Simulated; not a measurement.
The system is ScAl.

```
Sc Al
1.0
     3.37035    0.00000    0.00000
     0.00000    3.37035    0.00000
     0.00000    0.00000    3.37035
Sc Al
1 1
Cartesian
  1.6852 1.6852 1.6852
  0.0000 0.0000 0.0000
```

The cell comes from a database or a generator and needn't be the stable form of this composition.

Base run:

| Item | Value |
| --- | --- |
| Program | unnamed code |
| Functional | PBE |
| Potentials or basis | built-in PAW |
| Cutoff | 420 eV (not typed: the program's choice for these potentials) |
| k mesh | 8 × 8 × 8 |
| Occupations | fermi-dirac, width 0.05 eV |
| Spin | no spin polarisation |
| Hubbard terms | Sc d U = 8 eV |

Its results: band gap on the k mesh none (metal or under the smearing width); pressure 13.6 GPa.

The run is repeated on the same cell with these changes: hubbard terms from Sc d U = 8 eV to Sc d U = 5 eV. What comes out?

Band gap on the k mesh none (metal or under the smearing width); pressure 7.5 GPa.

Caveats: U without spin polarisation on a metal has little footing; the U is typed as a test and isn't derived for this compound.

Cost: of two timed runs behind this (PBE+U single point; inputs of 2 atoms), the shorter took 1.1 s of wall time and the longer 1.2 s, on 2 threads of Arm Neoverse V1. The hosts were shared with other jobs. The program was a development build.
